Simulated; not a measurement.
The following input was run with an electronic-structure code.

```yaml
crystal:
  lattice:
    - [3.9836063, 0.0, 0.0]
    - [-1.99180315, 3.4499042544, 0.0]
    - [0.0, 0.0, 4.9205993429]
  atoms:
    - { symbol: Al, position: [0.3333333333, 0.6666666667, 0.1931627627] }
    - { symbol: Al, position: [0.6666666667, 0.3333333333, 0.8068372373] }
    - { symbol: Ni, position: [0.3333333333, 0.6666666667, 0.6890654136] }
    - { symbol: Ni, position: [0.6666666667, 0.3333333333, 0.3109345864] }
    - { symbol: Ni, position: [0.0, 0.0, 0.5] }
    - { symbol: Ni, position: [0.0, 0.0, 0.0] }
basis:
  ecutwfc: 420
kpoints:
  mp_grid: { grid: [12, 12, 8] }
hamiltonian:
  xc: pbe
scf:
  occupations: { method: gaussian, width: 0.1 }
output:
  forces: true
  stress: true
  eigenvalues: true
relax:
  adjacent_minimum: "off"
  f_tol: 0.01
  max_steps: 30
  cell: { stress_tol: 0.1, fix: [volume] }
```

Launched with
```bash
dft run input.yaml --threads 1 --pin off --max-ram 2560MiB --backend cpu --events-out ev --progress --plain --runs-dir out
```

Computed with DFT PBE, scalar-relativistic, plane waves, PAW.

Abridged output:

```
Pseudopotentials: kind: paw
Pseudopotential: Al, paw, valence charge 3, recommended cutoff 420 eV (normal)
Pseudopotential: Ni, paw, valence charge 18, recommended cutoff 420 eV (normal)
Functional definition: PBE
Crystal: 6 atoms, lattice volume = 67.624 Å³
Basis set: ecut = 420 eV, 1349 PW (Γ), exchange–correlation on 54×54×72 points (8 copies of the dense FFT grid, shifted against one another)
Bands: 47, of which v1, the nominal top of the filled ones, is band 39 counted from 1 (38 counted from 0)
Symmetry: 12 space group operations
Space group: P-3m1 (ITA 164), of the structure as read, at distance tolerance 4.1e-5 Å
k-points: 131 of 1152
Initial density: superposition of atomic densities (neutral atoms: chi_scale 0, normalization atom), corrected by the library's trained network
Initial wavefunctions: pseudopotential atomic-orbital guess
Functional: x = pbe(κ = 0.804, μ = 0.21951497), c = pbe(β = 0.06672455)
SCF iter   1: F=—  HF=-24436.835890 eV  |F-HF|=—  |Δ(HF+E_count)|=         —  Δρ=1.26e-2  dr2=8.96e-2  ethr=1.77e-3  ⟨swp⟩=6.0  Hψ=23221  notcnv=0  defer=42
SCF iter   2: F=—  HF=-24436.830712 eV  |F-HF|=—  |Δ(HF+E_count)|=   5.18e-3  Δρ=4.51e-3  dr2=1.38e-2  ethr=1.15e-4  ⟨swp⟩=1.5  Hψ=7355  notcnv=0  defer=67
SCF iter   3: F=—  HF=-24436.829703 eV  |F-HF|=—  |Δ(HF+E_count)|=   1.01e-3  Δρ=8.07e-4  dr2=6.34e-4  ethr=1.77e-5  ⟨swp⟩=1.6  Hψ=6034  notcnv=0  defer=67
SCF iter   4: F=—  HF=-24436.829668 eV  |F-HF|=—  |Δ(HF+E_count)|=   3.55e-5  Δρ=2.62e-4  dr2=2.66e-5  ethr=8.12e-7  ⟨swp⟩=2.4  Hψ=9496  notcnv=0  defer=67
SCF iter   5: F=—  HF=-24436.829587 eV  |F-HF|=—  |Δ(HF+E_count)|=   8.13e-5  Δρ=1.69e-4  dr2=1.26e-5  ethr=3.40e-8  ⟨swp⟩=2.0  Hψ=9947  notcnv=0  defer=67
SCF iter   6: F=—  HF=-24436.829584 eV  |F-HF|=—  |Δ(HF+E_count)|=   2.35e-6  Δρ=4.42e-5  dr2=1.35e-6  ethr=1.61e-8  ⟨swp⟩=2.1  Hψ=8391  notcnv=0  defer=67
SCF iter   7: F=-24436.829584 eV  HF=-24436.829584 eV  |F-HF|=5.12e-8  |Δ(HF+E_count)|=   7.72e-8  Δρ=9.81e-6  dr2=5.32e-8  ethr=1.28e-10  ⟨swp⟩=7.8  Hψ=29016  notcnv=0
SCF 1 converged in 7 iterations: F = -24436.829584 eV  dr2 = 5.32e-8
relax step   1: F+E_penalty+E_count = -24436.82958423 eV  Δ(F+E_penalty+E_count) = +0.000e0 eV  max|allowed force component| = 2.370e-2 eV/Å  Δτ_max = 0.0000 Å  P = +5.612 GPa  Ω = 67.624 Å³  fix = [volume]  reactions: volume +5.612 GPa (7 SCF iters, dr2 threshold 1.00e-7 eV, accepted)
Initial density: handed on by an earlier stage of this run
Initial wavefunctions: those handed on with the density
SCF iter   1: F=—  HF=-24436.829725 eV  |F-HF|=—  |Δ(HF+E_count)|=         —  Δρ=1.34e-4  dr2=1.24e-5  ethr=1.52e-8  ⟨swp⟩=2.0  Hψ=25027  notcnv=0
SCF iter   2: F=—  HF=-24436.829644 eV  |F-HF|=—  |Δ(HF+E_count)|=   8.15e-5  Δρ=5.60e-5  dr2=3.31e-6  ethr=1.52e-8  ⟨swp⟩=1.0  Hψ=6157  notcnv=0
SCF iter   3: F=—  HF=-24436.829643 eV  |F-HF|=—  |Δ(HF+E_count)|=   3.79e-7  Δρ=1.98e-5  dr2=4.67e-7  ethr=4.25e-9  ⟨swp⟩=1.0  Hψ=6157  notcnv=0
SCF iter   4: F=-24436.829643 eV  HF=-24436.829643 eV  |F-HF|=2.55e-8  |Δ(HF+E_count)|=   4.92e-8  Δρ=7.97e-6  dr2=3.31e-8  ethr=5.99e-10  ⟨swp⟩=1.0  Hψ=6166  notcnv=0
SCF iter   5: F=-24436.829643 eV  HF=-24436.829643 eV  |F-HF|=3.54e-9  |Δ(HF+E_count)|=   5.20e-9  Δρ=2.59e-6  dr2=3.31e-9  ethr=4.24e-11  ⟨swp⟩=2.0  Hψ=10630  notcnv=0
SCF iter   6: F=-24436.829643 eV  HF=-24436.829643 eV  |F-HF|=5.17e-10  |Δ(HF+E_count)|=  5.24e-10  Δρ=1.13e-6  dr2=6.58e-10  ethr=4.25e-12  ⟨swp⟩=2.0  Hψ=18876  notcnv=0
SCF 2 converged in 6 iterations: F = -24436.829643 eV  dr2 = 6.58e-10
relax step   2: F+E_penalty+E_count = -24436.82964307 eV  Δ(F+E_penalty+E_count) = -5.884e-5 eV  max|allowed force component| = 1.658e-2 eV/Å  Δτ_max = 0.0011 Å  P = +5.606 GPa  Ω = 67.624 Å³  energy of the carried Pulay correction = -4.481e-18 eV  fix = [volume]  reactions: volume +5.606 GPa (6 SCF iters, dr2 threshold 3.51e-8 eV, accepted)
SCF iter   1: F=—  HF=-24436.829837 eV  |F-HF|=—  |Δ(HF+E_count)|=         —  Δρ=5.34e-4  dr2=1.45e-4  ethr=1.86e-7  ⟨swp⟩=2.2  Hψ=24164  notcnv=0
SCF iter   2: F=—  HF=-24436.829833 eV  |F-HF|=—  |Δ(HF+E_count)|=   4.60e-6  Δρ=2.03e-4  dr2=2.60e-5  ethr=1.86e-7  ⟨swp⟩=1.0  Hψ=6157  notcnv=0
SCF iter   3: F=—  HF=-24436.829739 eV  |F-HF|=—  |Δ(HF+E_count)|=   9.36e-5  Δρ=5.82e-5  dr2=2.94e-6  ethr=3.33e-8  ⟨swp⟩=1.2  Hψ=6205  notcnv=0
SCF iter   4: F=—  HF=-24436.829733 eV  |F-HF|=—  |Δ(HF+E_count)|=   6.24e-6  Δρ=2.12e-5  dr2=1.69e-7  ethr=3.77e-9  ⟨swp⟩=1.3  Hψ=6284  notcnv=0
SCF iter   5: F=-24436.829733 eV  HF=-24436.829733 eV  |F-HF|=6.59e-9  |Δ(HF+E_count)|=   2.40e-8  Δρ=3.93e-6  dr2=9.67e-9  ethr=2.17e-10  ⟨swp⟩=2.4  Hψ=9995  notcnv=0
SCF iter   6: F=-24436.829733 eV  HF=-24436.829733 eV  |F-HF|=2.80e-10  |Δ(HF+E_count)|=   1.10e-9  Δρ=9.59e-7  dr2=6.02e-10  ethr=1.24e-11  ⟨swp⟩=2.9  Hψ=21728  notcnv=0
SCF 3 converged in 6 iterations: F = -24436.829733 eV  dr2 = 6.02e-10
relax step   3: F+E_penalty+E_count = -24436.82973264 eV  Δ(F+E_penalty+E_count) = -8.957e-5 eV  max|allowed force component| = 4.836e-3 eV/Å  Δτ_max = 0.0037 Å  P = +5.590 GPa  Ω = 67.624 Å³  energy of the carried Pulay correction = +8.066e-17 eV  fix = [volume]  reactions: volume +5.590 GPa (6 SCF iters, dr2 threshold 1.72e-8 eV, accepted)
Initial wavefunctions: pseudopotential atomic-orbital guess (no wavefunctions were taken with the density)
SCF iter   1: F=—  HF=-24436.829821 eV  |F-HF|=—  |Δ(HF+E_count)|=         —  Δρ=2.97e-6  dr2=4.09e-9  ethr=1.29e-7  ⟨swp⟩=3.0  Hψ=38559  notcnv=0
SCF iter   2: F=—  HF=-24436.829736 eV  |F-HF|=—  |Δ(HF+E_count)|=   8.53e-5  Δρ=1.71e-6  dr2=1.68e-9  ethr=5.24e-12  ⟨swp⟩=3.0  Hψ=15394  notcnv=0
SCF iter   3: F=—  HF=-24436.829736 eV  |F-HF|=—  |Δ(HF+E_count)|=  1.46e-11  Δρ=1.04e-6  dr2=7.92e-10  ethr=2.16e-12  ⟨swp⟩=1.0  Hψ=6157  notcnv=0
SCF iter   4: F=-24436.829736 eV  HF=-24436.829736 eV  |F-HF|=7.64e-11  |Δ(HF+E_count)|=  5.46e-11  Δρ=3.13e-7  dr2=8.87e-11  ethr=1.02e-12  ⟨swp⟩=1.3  Hψ=6200  notcnv=0
SCF iter   5: F=-24436.829736 eV  HF=-24436.829736 eV  |F-HF|=1.46e-11  |Δ(HF+E_count)|=  1.09e-11  Δρ=1.10e-7  dr2=1.96e-11  ethr=1.00e-12  ⟨swp⟩=1.0  Hψ=6157  notcnv=0
SCF iter   6: F=-24436.829736 eV  HF=-24436.829736 eV  |F-HF|=3.64e-12  |Δ(HF+E_count)|=  7.28e-12  Δρ=6.74e-8  dr2=3.16e-12  ethr=1.00e-12  ⟨swp⟩=1.0  Hψ=6157  notcnv=0
SCF iter   7: F=-24436.829736 eV  HF=-24436.829736 eV  |F-HF|=1.09e-11  |Δ(HF+E_count)|=    0.00e0  Δρ=4.03e-8  dr2=9.66e-13  ethr=1.00e-12  ⟨swp⟩=1.0  Hψ=6157  notcnv=0
SCF iter   8: F=-24436.829736 eV  HF=-24436.829736 eV  |F-HF|=1.09e-11  |Δ(HF+E_count)|=  7.28e-12  Δρ=1.90e-8  dr2=2.46e-13  ethr=1.00e-12  ⟨swp⟩=2.0  Hψ=13372  notcnv=0
SCF 4 converged in 8 iterations: F = -24436.829736 eV  dr2 = 2.46e-13
SCF converged after 8 iterations
Free energy (F): -24436.829736 eV
Harris-Foulkes:  -24436.829736 eV  (|F-HF|=1.09e-11)
Internal energy: -24436.815915 eV  (E = F + TS)
E sigma→0 (E₀):  -24436.822825 eV
Entropy (-TS):   -0.013821 eV (-2.304 meV/atom)
Fermi energy:    15.616014 eV
--- Per-component energies (eV) ---
  E_band       = -1251.736969
  E_kinetic    = 1191.858515
  E_local      = -16606.396528  (includes V_loc(G=0)·N_el)
  E_nonlocal   = 2570.081899
  E_hartree    = 7110.558142
  E_xc         = -423.565241
  E_vxc        = -501.793317  (∫ρ·V_xc dr)
  E_paw        = -7463.497877  (= ΣΔE_a)
  E_vpaw       = -2126.606162  (= ΣTr[D̂ρ^β])
  E_aug_tail   = 0.002276  (compensation charges beyond the density's cutoff)
  E_ewald      = -10815.857101
  E_smearing   = -0.013821  (= −TS)
--- Forces (eV/Å), atoms counted from 1 ---
  atom   1  Al     0.00000000     0.00000000     0.00170400
  atom   2  Al     0.00000000     0.00000000    -0.00170400
  atom   3  Ni     0.00000000     0.00000000    -0.00484128
  atom   4  Ni     0.00000000     0.00000000     0.00484128
  atom   5  Ni     0.00000000     0.00000000     0.00000000
  atom   6  Ni     0.00000000     0.00000000     0.00000000
--- Stress (GPa, compression-positive) ---
        5.582628       0.000000       0.000000
        0.000000       5.582628       0.000000
        0.000000       0.000000       5.605180
  P = ⅓ Tr σ = 5.5901 GPa (55.901 kbar)
--- Band table (eV; the first three rows and the last of 131) ---
  k-point 0: bands = ["-87.5599", "-87.4831", "-87.4812", "-87.2250", "-47.9828", "-47.9828", "-47.9569", "-47.9308", "-47.9203", "-47.8856", "-47.8856", "-47.8847", "-47.8847", "-47.6333", "-47.6135", "-47.6135", "5.0230", "10.3168", "10.5136", "11.8071", "11.8071", "12.3016", "12.3016", "12.4859", "12.7377", "12.7377", "12.9323", "12.9323", "14.0173", "14.0173", "14.2008", "14.2979", "14.2979", "14.3330", "14.9627", "14.9627", "15.1069", "15.1069", "16.3151", "18.7471", "18.7471", "19.4417", "19.4417", "20.4238", "22.2462", "22.3523", "22.3523"]
  k-point 1: bands = ["-87.5599", "-87.4831", "-87.4812", "-87.2250", "-47.9827", "-47.9827", "-47.9553", "-47.9303", "-47.9205", "-47.8860", "-47.8860", "-47.8843", "-47.8843", "-47.6353", "-47.6136", "-47.6136", "5.1208", "9.4474", "11.1736", "11.8153", "11.8153", "12.2467", "12.2467", "12.5656", "12.7806", "12.7806", "12.9368", "12.9368", "14.0119", "14.0119", "14.1406", "14.3342", "14.3342", "14.4426", "14.9568", "14.9568", "15.0849", "15.0849", "16.5474", "18.8340", "18.8340", "19.4794", "19.4794", "20.4222", "21.9730", "22.0706", "22.0706"]
  k-point 2: bands = ["-87.5598", "-87.4831", "-87.4811", "-87.2250", "-47.9826", "-47.9826", "-47.9515", "-47.9289", "-47.9209", "-47.8866", "-47.8866", "-47.8838", "-47.8838", "-47.6404", "-47.6136", "-47.6136", "5.4097", "8.4421", "11.6305", "11.8330", "11.8330", "12.1543", "12.1543", "12.7850", "12.8110", "12.8110", "12.9770", "12.9770", "14.0228", "14.0228", "14.0858", "14.4110", "14.4110", "14.4597", "14.9424", "14.9424", "15.0253", "15.0253", "17.3563", "19.0781", "19.0781", "19.5900", "19.5900", "20.4240", "21.5043", "21.5043", "21.6253"]
  k-point 130: bands = ["-87.5596", "-87.4819", "-87.4819", "-87.2257", "-47.9845", "-47.9845", "-47.9443", "-47.9275", "-47.9275", "-47.8862", "-47.8862", "-47.8828", "-47.8825", "-47.6429", "-47.6139", "-47.6139", "9.4929", "9.4929", "10.3276", "10.3276", "10.4605", "11.1719", "12.8084", "12.8084", "12.9094", "13.1325", "13.1325", "13.2478", "13.4331", "13.4331", "13.8716", "14.0456", "14.1002", "14.1002", "14.7801", "14.7801", "14.9073", "15.1054", "15.1054", "15.3176", "15.7009", "15.7009", "23.6831", "23.7673", "23.7673", "23.9555", "23.9555"]
--- Relaxed structure (3 steps of the walk, 3 accepted, 1 SCFs on fresh bases) ---
  F+E_penalty+E_count = -24436.82973618 eV   max|allowed force component| = 4.841e-3 eV/Å   (the final SCF, on the basis selected at the relaxed cell)
  cell:  # Å, volume = 67.6241 Å³
    - [3.98451372, 0.0, 0.0]
    - [-1.99225686, 3.45069011, 0.0]
    - [0.0, 0.0, 4.91835837]
  atoms:
    - { symbol: Al, position: [0.33333333, 0.66666666, 0.19218537] }
    - { symbol: Al, position: [0.66666666, 0.33333333, 0.80781462] }
    - { symbol: Ni, position: [0.33333333, 0.66666666, 0.68839202] }
    - { symbol: Ni, position: [0.66666666, 0.33333333, 0.31160797] }
    - { symbol: Ni, position: [0.0, 0.0, 0.49999999] }
    - { symbol: Ni, position: [0.0, 0.0, 0.0] }
```

The relaxation met its thresholds.

It took 60 s on 1 thread of AMD EPYC 7R43 64-Core Processor (Zen 3), on a shared host, peak memory 0.63 GiB.